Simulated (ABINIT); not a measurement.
# CaClF (Rorisite) (P4/nmm) in ABINIT: a series of runs, part 2 of 2

ABINIT 10.8.3 (patched build). The steps go on from the part before.

## 4. Relaxation of cell and atoms, PBE+D3(BJ)

run.py reads:

```python
import json, os
import numpy as np
from ase.constraints import FixSymmetry
from ase.optimize import BFGS
from ase.filters import FrechetCellFilter
from ase.units import GPa
from ase.calculators.mixing import SumCalculator
from dftd3.ase import DFTD3
from ase.calculators.abinit import Abinit, AbinitProfile
from ase import Atoms

atoms = Atoms(['Ca', 'Ca', 'Cl', 'Cl', 'F', 'F'],
              cell=[[3.894, 0.0, 0.0], [0.0, 3.894, 0.0], [0.0, 0.0, 6.818]],
              scaled_positions=[[0.0, 0.5, 0.8038], [0.5, 0.0, 0.1962], [0.0, 0.5, 0.3568], [0.5, 0.0, 0.6432], [0.5, 0.5, 0.0], [0.0, 0.0, 0.0]],
              pbc=True)

profile = AbinitProfile(command='mpirun --bind-to none -np 4 abinit', pp_paths=[os.path.abspath('pseudos')])
params = dict(
    pps='pawxml', xc='PBE',
    chksymtnons=0,
    tolsym=1e-05,
    ecut=680.2847,
    pawecutdg=1278.9352,
    pawxcdev=0,
    kptopt=1,
    ngkpt=[5, 5, 3],
    nshiftk=1,
    shiftk=[0.0, 0.0, 0.0],
    ixc=11,
    nband=29,
    occopt=3,
    tsmear=0.05,
    nstep=100,
    tolvrs=1e-09,
    prtwf=0,
    prtden=0,
    ecutsm=0.5,
)

atoms.calc = SumCalculator([Abinit(profile=profile, directory='run', **params), DFTD3(method='pbe', damping='d3bj')])
atoms.set_constraint(FixSymmetry(atoms, symprec=1e-4))
opt = BFGS(FrechetCellFilter(atoms), trajectory='opt.traj')
converged = opt.run(fmax=0.01, steps=30)
print('converged', converged)
print('cell (A)', np.round(atoms.cell[:], 5).tolist())
energy = atoms.get_potential_energy()
forces = atoms.get_forces()
stress = atoms.get_stress()
print(f'energy {energy:.6f} eV')
print('forces (eV/A)')
print(np.round(forces, 5))
print('stress (GPa, Voigt, tension positive)', np.round(stress / GPa, 4))
json.dump(dict(energy=energy, forces=forces.tolist(), stress=stress.tolist(), cell=atoms.cell.tolist(), frac=atoms.get_scaled_positions(wrap=False).tolist()), open('results.json', 'w'))
```

Potentials or basis: JTH PAW PBE v2.0.

Started as:

```console
python run.py
```

The log of the run:

```text
Step          Energy          fmax
BFGS:    0    -4182.318067        0.090158
BFGS:    1    -4182.318370        0.085687
BFGS:    2    -4182.320935        0.055400
BFGS:    3    -4182.321006        0.050900
BFGS:    4    -4182.321342        0.007371
converged True
cell (A) [[3.87522, 0.0, 0.0], [-0.0, 3.87522, -0.0], [-0.0, -0.0, 6.79071]]
energy -4182.321342 eV
forces (eV/A)
[[-0.       0.      -0.0074 ]
 [-0.      -0.       0.0074 ]
 [-0.      -0.       0.00386]
 [ 0.       0.      -0.00386]
 [ 0.      -0.       0.     ]
 [ 0.       0.      -0.     ]]
stress (GPa, Voigt, tension positive) [-0.0173 -0.0173 -0.0506 -0.      0.      0.    ]
```

abinit.in:

```text
chksymtnons 0
ecut 680.2847 eV
ecutsm 0.5
ixc 11
kptopt 1
natom 6
nband 29
ngkpt
5 5 3
nshiftk 1
nsppol 1
nstep 100
occopt 3
pawecutdg 1278.9352 eV
pawxcdev 0
prtden 0
prtwf 0
shiftk
0.0 0.0 0.0
tolsym 1e-05
tolvrs 1e-09
tsmear 0.05 eV
#Definition of the unit cell
acell
1.00000000000000 1.00000000000000 1.00000000000000 Angstrom
rprim
3.87521898783294 0.00000000000000 0.00000000000000
-0.00000000000000 3.87521898783294 -0.00000000000000
-0.00000000000000 -0.00000000000000 6.79071037132167
chkprim 0 # Allow non-primitive cells
#Definition of the atom types
ntypat 3
znucl 9 17 20
#Enumerate different atomic species
typat
 3 3 2 2 1 1
pseudos "./pseudos/F.GGA_PBE-JTH.xml,
./pseudos/Cl.GGA_PBE-JTH.xml,
./pseudos/Ca.GGA_PBE-JTH.xml"
#Definition of the atoms
xcart
-0.00000000000000 3.66155128232362 10.30889569625836
3.66155128232362 -0.00000000000000 2.52368710541998
-0.00000000000000 3.66155128232362 4.58245573663599
3.66155128232362 -0.00000000000000 8.25012706504236
3.66155128232362 3.66155128232362 0.00000000000000
0.00000000000000 -0.00000000000000 0.00000000000000
chkexit 1 # abinit.exit file in the running directory terminates after the current SCF
```

abinit.abo:

```text
.Version 10.8.3 of ABINIT
 Symmetries : space group P4/n m m (#129); Bravais tP (primitive tetrag.)
================================================================================
 Values of the parameters that define the memory need of the present run
     intxc =       0    ionmov =       0      iscf =      17    lmnmax =      18
     lnmax =       6     mgfft =      60  mpssoang =       3    mqgrid =    3961
     natom =       6  nloc_mem =       2    nspden =       1   nspinor =       1
    nsppol =       1      nsym =      16    n1xccc =       1    ntypat =       3
    occopt =       3   xclevel =       2
       mpw =        4128          nfft =       77760          nkpt =          12
Pmy_natom=         2
 PAW method is used; the additional fine FFT grid is defined by:
   mgfftf=        80    nfftf =    184320
================================================================================
================================================================================

--------------------------------------------------------------------------------
------------- Echo of variables that govern the present computation ------------
--------------------------------------------------------------------------------
 -outvars: echo values of preprocessed input variables --------
            acell      1.8897261259E+00  1.8897261259E+00  1.8897261259E+00 Bohr
              amu      1.89984032E+01  3.54527000E+01  4.00780000E+01
          chkexit           1
          chkprim           0
      chksymtnons           0
             ecut      2.50000016E+01 Hartree
           ecutsm      5.00000000E-01 Hartree
              ixc          11
         kptrlatt        5    0    0      0    5    0      0    0    3
          kptrlen      3.66155128E+01
            natom           6
            nband          29
            ngfft          36      36      60
          ngfftdg          48      48      80
             nkpt          12
            nstep         100
             nsym          16
           ntypat           3
           occopt           3
        pawecutdg      4.70000017E+01 Hartree
         pawxcdev           0
           prtden           0
            prtwf           0
            rprim      3.8752189878E+00  0.0000000000E+00  0.0000000000E+00
                      -0.0000000000E+00  3.8752189878E+00 -0.0000000000E+00
                      -0.0000000000E+00 -0.0000000000E+00  6.7907103713E+00
          spgroup         129
           tolvrs      1.00000000E-09
           tsmear      1.83746611E-03 Hartree
            typat      3  3  2  2  1  1
           useylm           1
           xangst     -3.6325233306E-11  1.9376094939E+00  5.4552326683E+00
                       1.9376094939E+00 -3.6325233306E-11  1.3354777027E+00
                      -3.6325233306E-11  1.9376094939E+00  2.4249311442E+00
                       1.9376094939E+00 -3.6325233306E-11  4.3657792269E+00
[... 208 lines left out ...]
  -1.29031   -1.28943   -0.69258   -0.66227   -0.59196   -0.59196   -0.59053   -0.58986
  -0.58986   -0.57763   -0.37596   -0.35271   -0.02132   -0.02132   -0.02125    0.00104
   0.03451    0.03451    0.04306    0.06338    0.06338    0.10243    0.10416    0.10416
   0.31156    0.34241    0.34824    0.36375    0.37156
      occupation numbers for kpt#   1
   2.00000    2.00000    2.00000    2.00000    2.00000    2.00000    2.00000    2.00000
   2.00000    2.00000    2.00000    2.00000    2.00000    2.00000    2.00000    2.00000
   2.00000    2.00000    2.00000    2.00000    2.00000    2.00000    2.00000    2.00000
   0.00000    0.00000    0.00000    0.00000    0.00000
 prteigrs : prtvol=0 or 1, do not print more k-points.

--- !EnergyTerms
iteration_state     : {dtset: 1, }
comment             : Components of total free energy in Hartree
kinetic             :  5.30775090317252E+01
hartree             :  4.18348788245536E+01
xc                  : -2.54695342738083E+01
Ewald energy        : -1.06830201230907E+02
psp_core            :  3.71681067557654E+00
local_psp           : -1.32933471075965E+02
PAW spherical_terms :  1.29564934420102E+01
internal            : -1.53647514606814E+02
'-kT*entropy'       :  3.75981243595614E-15
total_energy        : -1.53647514606814E+02
total_energy_eV     : -4.18096186570103E+03
...

--- !EnergyTermsDC
iteration_state     : {dtset: 1, }
comment             : '"Double-counting" decomposition of free energy'
band_energy         : -1.55444144403017E+01
Ewald energy        : -1.06830201230907E+02
psp_core            :  3.71681067557654E+00
xc_dc               : -3.65878301616714E+01
PAW spherical_terms :  1.59811948528230E+00
internal            : -1.53647515672021E+02
'-kT*entropy'       :  3.75981243595614E-15
total_energy_dc     : -1.53647515672021E+02
total_energy_dc_eV  : -4.18096189468678E+03
...

--- !EnergyTermsWithPAWCore
iteration_state     : {dtset: 1, }
comment             : 'Components of total free energy, including PAW core contributions'
Total energy        : -2.48410516524711E+03
Total energy DC     : -2.48410516631231E+03
Total energy (eV)   : -6.75959451271754E+04
Total energy DC (eV): -6.75959451561612E+04
...

 Cartesian components of stress tensor (hartree/bohr^3)
  sigma(1 1)= -7.29690289E-05  sigma(3 2)=  0.00000000E+00
  sigma(2 2)= -7.29690289E-05  sigma(3 1)=  0.00000000E+00
  sigma(3 3)= -7.36261087E-05  sigma(2 1)=  0.00000000E+00

-Cartesian components of stress tensor (GPa)         [Pressure=  2.1533E+00 GPa]
- sigma(1 1)= -2.14682295E+00  sigma(3 2)=  0.00000000E+00
- sigma(2 2)= -2.14682295E+00  sigma(3 1)=  0.00000000E+00
- sigma(3 3)= -2.16615491E+00  sigma(2 1)=  0.00000000E+00

== END DATASET(S) ==============================================================
================================================================================

 -outvars: echo values of variables after computation  --------
            acell      1.8897261259E+00  1.8897261259E+00  1.8897261259E+00 Bohr
           etotal     -1.5364751567E+02
            fcart      1.4362963388E-31 -3.5907408471E-32  5.3561888647E-05
                       1.4362963388E-31  1.7953704235E-31 -5.3561888647E-05
                       1.4362963388E-31  1.7953704235E-31 -6.9524768865E-05
                       1.4362963388E-31  1.7953704235E-31  6.9524768865E-05
                      -7.1814816942E-31  1.7953704235E-31 -0.0000000000E+00
                       1.4362963388E-31 -6.8224076095E-31 -0.0000000000E+00
            rprim      3.8752189878E+00  0.0000000000E+00  0.0000000000E+00
                      -0.0000000000E+00  3.8752189878E+00 -0.0000000000E+00
                      -0.0000000000E+00 -0.0000000000E+00  6.7907103713E+00
           strten     -7.2969028913E-05 -7.2969028913E-05 -7.3626108735E-05
                       0.0000000000E+00  0.0000000000E+00  0.0000000000E+00
           xangst     -3.6325233306E-11  1.9376094939E+00  5.4552326683E+00
                       1.9376094939E+00 -3.6325233306E-11  1.3354777027E+00
                      -3.6325233306E-11  1.9376094939E+00  2.4249311442E+00
                       1.9376094939E+00 -3.6325233306E-11  4.3657792269E+00
                       1.9376094939E+00  1.9376094939E+00 -1.2730773591E-10
                      -3.6325233306E-11 -3.6325233306E-11 -1.2730773591E-10
             xred     -9.3737240192E-12  4.9999999999E-01  8.0333755528E-01
                       4.9999999999E-01 -9.3737240192E-12  1.9666244468E-01
                      -9.3737240192E-12  4.9999999999E-01  3.5709535697E-01
                       4.9999999999E-01 -9.3737240192E-12  6.4290464299E-01
                       4.9999999999E-01  4.9999999999E-01 -1.8747337016E-11
                      -9.3737240192E-12 -9.3737240192E-12 -1.8747337016E-11
 Calculation completed.
```

Wall time 1.7 min (4 threads of Arm Neoverse V2, shared host); peak memory 0.52 GiB.

What came out:

```
Free energy                                           : -4182.3214 eV
Relaxed volume                                        : 17.00 Å³/atom
Relaxed cell                                          : a = 3.875 Å, b = 3.875 Å, c = 6.791 Å, α = 90.00°, β = 90.00°, γ = 90.00°
Space group after relaxing (to 0.05 Å)                : P4/nmm (No. 129)
Energy gained by relaxing                             : 0.5 meV/atom
Ionic steps                                           : 5
Pressure after relaxing                               : 0.0 GPa
Largest force after relaxing                          : 0.007 eV/Å
Band gap on the k mesh                                : 5.64 eV, direct
Valence electrons inside the program's atomic spheres : Ca 7.40; Cl 4.40; F 5.69
Dispersion energy per atom                            : -0.227 eV
```

Forces on the atoms (eV/Å):
```
Ca   0.000  0.000 -0.007
Ca   0.000  0.000  0.007
Cl   0.000  0.000  0.004
Cl   0.000  0.000 -0.004
F    0.000  0.000  0.000
F    0.000  0.000  0.000
```

Step by step:
| step | energy change (eV) | largest force (eV/Å) | pressure (GPa) | volume (Å³) |
| --- | --- | --- | --- | --- |
| 1 | 0.0000 | 0.0149 | -0.80 | 103.38 |
| 2 | -0.0003 | 0.0106 | -0.76 | 103.32 |
| 3 | -0.0029 | 0.0556 | -0.07 | 102.25 |
| 4 | -0.0029 | 0.0511 | -0.04 | 102.19 |
| 5 | -0.0033 | 0.0074 | 0.03 | 101.98 |

Final structure:
```
Ca Cl F
1.0
     3.87522    0.00000    0.00000
     0.00000    3.87522    0.00000
     0.00000    0.00000    6.79071
Ca Cl F
2 2 2
Direct
  0.00000 0.50000 0.80334
  0.50000 0.00000 0.19666
  0.00000 0.50000 0.35710
  0.50000 0.00000 0.64290
  0.50000 0.50000 0.00000
  0.00000 0.00000 0.00000
```

Caveat: the log and the count of SCF iterations are those of the last ABINIT call alone; an odd mesh through Γ misses points on the zone boundary, where band edges often lie.

## 5. Relaxation of cell and atoms, PBE+D4

run.py: that of step 4 with these lines changed.

```diff
@@ -7,3 +7,3 @@
 from ase.calculators.mixing import SumCalculator
-from dftd3.ase import DFTD3
+from dftd4.ase import DFTD4
 from ase.calculators.abinit import Abinit, AbinitProfile
@@ -39,3 +39,3 @@
 
-atoms.calc = SumCalculator([Abinit(profile=profile, directory='run', **params), DFTD3(method='pbe', damping='d3bj')])
+atoms.calc = SumCalculator([Abinit(profile=profile, directory='run', **params), DFTD4(method='pbe')])
 atoms.set_constraint(FixSymmetry(atoms, symprec=1e-4))
```

Potentials or basis: JTH PAW PBE v2.0.

Started as:

```console
python run.py
```

The log of the run:

```text
Step          Energy          fmax
BFGS:    0    -4181.918562        0.031740
BFGS:    1    -4181.918568        0.027090
BFGS:    2    -4181.918689        0.011375
BFGS:    3    -4181.918713        0.010762
BFGS:    4    -4181.918714        0.013394
BFGS:    5    -4181.918704        0.013080
BFGS:    6    -4181.918851        0.011958
BFGS:    7    -4181.918920        0.010364
BFGS:    8    -4181.918930        0.010497
BFGS:    9    -4181.918993        0.011032
BFGS:   10    -4181.918790        0.007465
converged True
cell (A) [[3.88554, -0.0, 0.0], [0.0, 3.88554, 0.0], [0.0, 0.0, 6.83157]]
energy -4181.918790 eV
forces (eV/A)
[[ 0.       0.       0.00745]
 [-0.      -0.      -0.00745]
 [-0.      -0.      -0.00647]
 [ 0.       0.       0.00647]
 [-0.       0.      -0.     ]
 [-0.       0.      -0.     ]]
stress (GPa, Voigt, tension positive) [-0.0171 -0.0171 -0.0354  0.     -0.      0.    ]
```

abinit.in:

```text
chksymtnons 0
ecut 680.2847 eV
ecutsm 0.5
ixc 11
kptopt 1
natom 6
nband 29
ngkpt
5 5 3
nshiftk 1
nsppol 1
nstep 100
occopt 3
pawecutdg 1278.9352 eV
pawxcdev 0
prtden 0
prtwf 0
shiftk
0.0 0.0 0.0
tolsym 1e-05
tolvrs 1e-09
tsmear 0.05 eV
#Definition of the unit cell
acell
1.00000000000000 1.00000000000000 1.00000000000000 Angstrom
rprim
3.88553606146758 -0.00000000000000 0.00000000000000
0.00000000000000 3.88553606146758 0.00000000000000
0.00000000000000 0.00000000000000 6.83157471822923
chkprim 0 # Allow non-primitive cells
#Definition of the atom types
ntypat 3
znucl 9 17 20
#Enumerate different atomic species
typat
 3 3 2 2 1 1
pseudos "./pseudos/F.GGA_PBE-JTH.xml,
./pseudos/Cl.GGA_PBE-JTH.xml,
./pseudos/Ca.GGA_PBE-JTH.xml"
#Definition of the atoms
xcart
-0.00000000000000 3.67129950411840 10.38148202911298
3.67129950411840 -0.00000000000000 2.52832319653185
0.00000000000000 3.67129950411840 4.60942203933646
3.67129950411840 -0.00000000000000 8.30038318630837
3.67129950411840 3.67129950411840 0.00000000000000
0.00000000000000 -0.00000000000000 0.00000000000000
chkexit 1 # abinit.exit file in the running directory terminates after the current SCF
```

abinit.abo:

```text
.Version 10.8.3 of ABINIT
 Symmetries : space group P4/n m m (#129); Bravais tP (primitive tetrag.)
================================================================================
 Values of the parameters that define the memory need of the present run
     intxc =       0    ionmov =       0      iscf =      17    lmnmax =      18
     lnmax =       6     mgfft =      60  mpssoang =       3    mqgrid =    3985
     natom =       6  nloc_mem =       2    nspden =       1   nspinor =       1
    nsppol =       1      nsym =      16    n1xccc =       1    ntypat =       3
    occopt =       3   xclevel =       2
       mpw =        4165          nfft =       77760          nkpt =          12
Pmy_natom=         2
 PAW method is used; the additional fine FFT grid is defined by:
[... 323 lines left out ...]
            rprim      3.8855360615E+00 -0.0000000000E+00  0.0000000000E+00
                       0.0000000000E+00  3.8855360615E+00  0.0000000000E+00
                       0.0000000000E+00  0.0000000000E+00  6.8315747182E+00
           strten     -4.9696854359E-05 -4.9696854359E-05 -4.8568267163E-05
                       0.0000000000E+00  0.0000000000E+00  0.0000000000E+00
           xangst     -3.6422293204E-11  1.9427680307E+00  5.4936437015E+00
                       1.9427680307E+00 -3.6422293204E-11  1.3379310165E+00
                      -3.6422293204E-11  1.9427680307E+00  2.4392010970E+00
                       1.9427680307E+00 -3.6422293204E-11  4.3923736210E+00
                       1.9427680307E+00  1.9427680307E+00 -1.2807193745E-10
                      -3.6422293204E-11 -3.6422293204E-11 -1.2807193745E-10
             xred     -9.3738142248E-12  4.9999999999E-01  8.0415481468E-01
                       4.9999999999E-01 -9.3738142248E-12  1.9584518529E-01
                      -9.3738142248E-12  4.9999999999E-01  3.5704814740E-01
                       4.9999999999E-01 -9.3738142248E-12  6.4295185256E-01
                       4.9999999999E-01  4.9999999999E-01 -1.8747059460E-11
                      -9.3738142248E-12 -9.3738142248E-12 -1.8747059460E-11
 Calculation completed.
```

It took 3.8 min on 4 threads of Arm Neoverse V2, shared host; peak memory 0.52 GiB.

Results:

| Item | Value |
| --- | --- |
| Free energy | -4181.9188 eV |
| Relaxed volume | 17.19 Å³/atom |
| Relaxed cell | a = 3.886 Å, b = 3.886 Å, c = 6.832 Å, α = 90.00°, β = 90.00°, γ = 90.00° |
| Space group after relaxing (to 0.05 Å) | P4/nmm (No. 129) |
| Energy gained by relaxing | 0.0 meV/atom |
| Ionic steps | 11 |
| Pressure after relaxing | 0.0 GPa |
| Largest force after relaxing | 0.007 eV/Å |
| Band gap on the k mesh | 5.65 eV, direct |
| Valence electrons inside the program's atomic spheres | Ca 7.39; Cl 4.40; F 5.69 |
| Dispersion energy per atom | -0.157 eV |

Forces in eV/Å, atoms in the order of the input:
```
Ca   0.000  0.000  0.007
Ca   0.000  0.000 -0.007
Cl   0.000  0.000 -0.006
Cl   0.000  0.000  0.006
F    0.000  0.000  0.000
F    0.000  0.000  0.000
```

The path:
| step | energy change (eV) | largest force (eV/Å) | pressure (GPa) | volume (Å³) |
| --- | --- | --- | --- | --- |
| 1 | 0.0000 | 0.0317 | -0.16 | 103.38 |
| 2 | 0.0000 | 0.0271 | -0.14 | 103.37 |
| 3 | -0.0001 | 0.0058 | -0.05 | 103.28 |
| 4 | -0.0002 | 0.0063 | -0.05 | 103.27 |
| 5 | -0.0002 | 0.0054 | 0.05 | 103.12 |
| 6 | -0.0001 | 0.0047 | 0.05 | 103.10 |
| 7 | -0.0003 | 0.0059 | 0.05 | 103.10 |
| 8 | -0.0004 | 0.0065 | 0.04 | 103.10 |
| 9 | -0.0004 | 0.0105 | 0.04 | 103.11 |
| 10 | -0.0004 | 0.0110 | 0.03 | 103.12 |
| 11 | -0.0002 | 0.0075 | 0.02 | 103.14 |

Final structure:
```xyz
6
Lattice="3.8855 0.0000 0.0000 0.0000 3.8855 0.0000 0.0000 0.0000 6.8316" Properties=species:S:1:pos:R:3 pbc="T T T"
Ca    0.0000    1.9428    5.4936
Ca    1.9428    0.0000    1.3379
Cl    0.0000    1.9428    2.4392
Cl    1.9428    0.0000    4.3924
F     1.9428    1.9428    0.0000
F     0.0000    0.0000    0.0000
```

Caveat: the log and the count of SCF iterations are those of the last ABINIT call alone; an odd mesh through Γ misses points on the zone boundary, where band edges often lie.

## 6. Summary

| level | dispersion computed by | gap on the mesh (eV) | pressure (GPa) | relaxed volume (Å³/atom) | largest force (eV/Å) |
| --- | --- | --- | --- | --- | --- |
| PBE | - | 5.68 | 0.0 | 17.72 | - |
| PBE+D3 | simple-dftd3 1.7.0 | 5.64 | 0.0 | 17.21 | 0.01 |
| PBE+D3(BJ) | simple-dftd3 1.7.0 | 5.64 | 0.0 | 17.00 | 0.01 |
| PBE+D4 | dftd4 4.3.1 | 5.65 | 0.0 | 17.19 | 0.01 |

Alike in all rows: task relaxation of cell and atoms; potentials or basis JTH PAW PBE v2.0; no spin polarisation; cell relaxed; k mesh 5 × 5 × 3; cutoff (eV) 680; smearing fermi-dirac 0.05 eV.

Caveats: an odd mesh through Γ misses points on the zone boundary, where band edges often lie.

Absolute energies hang on the potentials; compare differences alone.
